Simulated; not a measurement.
## AlRu: the effect of functional

Crystal: AlRu.

```
Ru Al
1.0
     3.01141    0.00000    0.00000
     0.00000    3.01141    0.00000
     0.00000    0.00000    3.01141
Ru Al
1 1
Direct
  0.50000 0.50000 0.50000
  0.00000 0.00000 0.00000
```

The cell isn't the ideal one: volume scaled by 1.02.

Alike in all runs:

| Item | Value |
| --- | --- |
| Program | unnamed code |
| Task | single point |
| Potentials or basis | all-electron LAPW, scalar-relativistic |
| Cutoff | 237 eV (chosen from the basis error) |
| Basis error allowed | 0.001 eV/atom |
| k mesh | 9 × 9 × 9 |
| Occupations | fermi-dirac, width 0.05 eV |
| Spin | no spin polarisation |

| functional | pressure (GPa) |
| --- | --- |
| LDA | ? |
| PBEsol | -7.2 |
| r2SCAN | -5.9 |

What does the run with functional LDA give?

Pressure -11.9 GPa.

Runs at the PBE level aren't shown here.

Cost: 3 timed runs behind this (inputs of 2 atoms) took 13 to 19 s of wall time each, on one thread of Intel Xeon at 2.5 GHz (Skylake/Cascade Lake). The hosts were shared, so the times are rough. The program was a development build.
